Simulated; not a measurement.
# SiC (wurtzite type): Wannier functions and tight-binding models

Where do the localised orbitals of SiC (wurtzite type) sit, how far are they spread, and how do the settings change that? The runs, in order: PBE, anion s p, 6×6×4; PBE, anion s p, 6×6×2; PBE, anion s p, 12×12×4; PBE, anion p, 6×6×4; PBE, all s p, disentangled, 6×6×4; r2SCAN, anion s p, 6×6×4; r2SCAN, all s p, disentangled, 6×6×4; HSE06, anion s p, 6×6×4 (level, trial orbitals, Wannier mesh).

Computed with an electronic-structure code (plane waves, PAW, unless a step's input says otherwise).

1 further run of the same task is left out (it didn't finish).

### 1 The structure to begin with

Symmetry: P6_3mc, No. 186, hexagonal system. The conventional cell has a = 3.075 Å, b = 3.075 Å, c = 5.048 Å, α = 90.00°, β = 90.00°, γ = 120.00°. Around Si (site symmetry 3m) lie 4 C at 1.88 to 1.90 Å. C (site symmetry 3m) has 4 Si at 1.88 to 1.90 Å as nearest neighbours.

Coordinates:

```xyz
4
Lattice="3.0754 0.0000 0.0000 -1.5377 2.6633 0.0000 0.0000 0.0000 5.0481" Properties=species:S:1:pos:R:3 pbc="T T T"
Si    0.0000    1.7756   -0.0021
Si    1.5377    0.8878    2.5220
C     0.0000    1.7756    1.8951
C     1.5377    0.8878    4.4192
```

The cell was relaxed beforehand with r2SCAN; those runs aren't shown.

### 2 PBE, anion s p, 6×6×4

The input, input.yaml:

```yaml
crystal:
  lattice:
    - [3.0753562516, 0.0, 0.0]
    - [-1.5376781258, 2.6633366395, 0.0]
    - [0.0, 0.0, 5.0481081077]
  atoms:
    - { symbol: Si, position: [0.3333333333, 0.6666666667, -0.0004084095] }
    - { symbol: Si, position: [0.6666666667, 0.3333333333, 0.4995915905] }
    - { symbol: C, position: [0.3333333333, 0.6666666667, 0.3754084095] }
    - { symbol: C, position: [0.6666666667, 0.3333333333, 0.8754084095] }
kpoints:
  mp_grid: { grid: [9, 9, 4] }
  band_path:
    path:
      - [[0.0, 0.0, 0.0], [0.5, 3.824234375589e-17, -4.750497161981e-34], [0.3333333333333, 0.3333333333333, -4.574290290636e-34], [0.0, 0.0, 0.0], [2.596203570037e-51, 1.410001398924e-51, 0.5], [0.5, 3.824234375589e-17, 0.5], [0.3333333333333, 0.3333333333333, 0.5], [2.596203570037e-51, 1.410001398924e-51, 0.5]]
      - [[0.5, 3.824234375589e-17, 0.5], [0.5, 3.824234375589e-17, -4.750497161981e-34]]
      - [[0.3333333333333, 0.3333333333333, 0.5], [0.3333333333333, 0.3333333333333, -4.574290290636e-34]]
    npoints: 10
hamiltonian:
  xc: pbe
scf:
  occupations: { method: fixed }
  n_extra_bands: 6
output:
  forces: false
  stress: false
  eigenvalues: true
  wannier:
    kmesh: [6, 6, 4]
    projections: [{ species: C, l: s, shell: 2 }, { species: C, l: p, shell: 2 }]
    minimise: true
    write_hr: true
    conv_tol: 1.0e-08
    max_iter: 3000
```

Started as:

```bash
$ dft run input.yaml --threads 4 --pin off --max-ram 3686MiB --backend cpu --events-out ev --progress --plain --runs-dir out
```

Further steps of the session: PBE, anion s p, 6×6×2; PBE, anion s p, 12×12×4; PBE, anion p, 6×6×4; PBE, all s p, disentangled, 6×6×4; r2SCAN, anion s p, 6×6×4; r2SCAN, all s p, disentangled, 6×6×4; HSE06, anion s p, 6×6×4.

**Question.** What will the summary of the whole plan be? Wanted: total spread, PBE, anion s p, 6×6×4; total spread, PBE, anion s p, 6×6×2; total spread, PBE, anion s p, 12×12×4; total spread, PBE, anion p, 6×6×4; total spread, PBE, all s p, disentangled, 6×6×4; total spread, r2SCAN, anion s p, 6×6×4; total spread, r2SCAN, all s p, disentangled, 6×6×4; total spread, HSE06, anion s p, 6×6×4; centres of the first set.

The runs gave:

| quantity | value |
| --- | --- |
| total spread, PBE, anion s p, 6×6×4 | 9.28 Å² over 8 functions |
| total spread, PBE, anion s p, 6×6×2 | 8.89 Å² over 8 functions |
| total spread, PBE, anion s p, 12×12×4 | 9.68 Å² over 8 functions |
| total spread, PBE, anion p, 6×6×4 | 11.97 Å² over 6 functions |
| total spread, PBE, all s p, disentangled, 6×6×4 | 16.00 Å² over 16 functions |
| total spread, r2SCAN, anion s p, 6×6×4 | 9.08 Å² over 8 functions |
| total spread, r2SCAN, all s p, disentangled, 6×6×4 | 16.60 Å² over 16 functions |
| total spread, HSE06, anion s p, 6×6×4 | 8.99 Å² over 8 functions |
| centres of the first set | 0.65 Å from the nearest atom |

With PBE, anion s p, 6×6×4 the 8 functions move off the atoms, with a mean spread of 1.16 Å²; 87 % of the total is gauge invariant. The total spread goes from 8.89 Å² on 6×6×2 to 9.68 Å² on 12×12×4: finite differences in k understate it on coarse meshes, while the largest miss of a band goes from 0.30 to 0.04 eV. On one set and mesh the functional gives 9.28 (PBE), 9.08 (r2SCAN), 8.99 (HSE06) Å². The disentangled models miss some band by up to 2.0 eV, which may lie outside their frozen windows.

**Sources of the measured values.**

The hexagonal space group P6₃mc covers several stackings of SiC, so each value below belongs to the polytype named.

For 6H at 292 K, polarised infrared reflectance puts the E1(TO) mode at 797.5 cm⁻¹ and the LO mode for E ⊥ c at a wavelength of 10.26 µm [2]. The TO value is a one-oscillator fit to a gray crystal, with reflectance scaled to a 97% maximum; the colour is linked to impurities that should not affect the main band [2].

For E ∥ c, A1(TO) is fitted at 787.8 cm⁻¹; its position is hard to constrain but clearly below that for E ⊥ c [2]. The corresponding A1(LO) is 966.9 cm⁻¹ with one oscillator and 968.9 cm⁻¹ with four [2]. Compiled 6H dielectric constants along c are 10.03 (static) and 6.70 (high-frequency) [3]. Their ratio, about 1.5, matches the squared LO/TO frequency ratio; this is a consistency check rather than independent support, since static constants of SiC are commonly derived from phonon frequencies by this very relation.

The four-oscillator fit adds weak features at 836.0 (broad), 883.7 and 888.5 cm⁻¹; the source suggests that impurities are connected with the strength of the folded modes [2]. A synthetic moissanite gem shows a further weak mode at 970.0 cm⁻¹ for E ⊥ c, which the source finds consistent with zone folding [2].

Hard X-ray photoemission from n-type 4H wafers, through about 10 nm of annealed SiO₂ on the Si face, gives C 1s at 282.7 eV, alike for four annealing atmospheres [6]. For the N₂-annealed sample, Si 1s lies at 1840.5 ± 0.1 eV, and Si 2s at 151.8 and 151.9 ± 0.1 eV with 6 and 4 keV photons [6]. These energies depend on the Fermi level, so splittings compare better with theory than absolute positions.

Compiled 6H bond lengths are 1.886 Å (three bonds) and 1.894 Å (along the stacking axis) [7]. Compiled cyclotron-resonance masses for 6H are 0.66 ± 0.02 (perpendicular) and 1.85 ± 0.03 m₀ (parallel) for holes, and 0.48 ± 0.02 m₀ for electrons (perpendicular) [8].

The compiled 6H indirect gap, 3.02 eV, is labelled room temperature [4] but matches the known low-temperature excitonic gap. Zero-point motion and exciton binding both place such an edge below a static quasiparticle gap.

Raman lines of a natural 6H grain from siliceous breccia include A1(LO) at 963.0 ± 0.3 cm⁻¹, below both infrared results, and E2(TO) at 762.0 and 783.0 ± 0.3 cm⁻¹ [1]. The E2 lines are unusual, lying some 5 cm⁻¹ below their customary positions.

Several compiled values are doubtful. The 4H c axis of 10.053 Å [3] is roughly 0.3% short. The 6H expansion along a, 4.3 × 10⁻⁶ /K [5], is too high for room temperature, where about 3 × 10⁻⁶ /K is usual. The 4H exciton binding energy of 35 meV [9] compares with a usual 20 meV. The 6H "optical phonon energy" of 0.104 eV [10] falls between the zone-centre TO and LO energies and represents neither.

Sources

[1] "Insight into the structural, elastic and electronic properties of a new orthorhombic 6O-SiC polytype" (2020, doi:10.1038/s41598-020-64415-4)
[2] "Optical properties of silicon carbide for astrophysical applications I. New laboratory infrared reflectance spectra and optical constants" (2008, arXiv:0803.1210)
[3] a printed reference work, on basic parameters of silicon carbide polytypes
[4] a printed reference work, on semiconductor band gaps, excitons and lattice parameters
[5] a printed reference work, on material properties of III-nitride semiconductors and SiC
[6] "Effects of nitridation on SiC/SiO$_2$ structures studied by hard X-ray photoelectron spectroscopy" (2019, arXiv:1912.06592)
[7] a printed reference work, on structural, mechanical and thermal properties of silicon carbide polytypes
[8] a printed reference work, on effective masses and transport in group IV semiconductors
[9] a printed reference work, on zinc oxide ultraviolet photodetectors and wide-gap semiconductors
[10] a printed reference work, on MESFET devices and semiconductor material properties

Time and hardware: 8 timed runs behind this (inputs of 4 atoms) took 3.1 s to 2 min of wall time each (median 5.6 s), on 4 threads of Arm Neoverse N1. The hosts were shared, so the times are rough. The program was a development build.
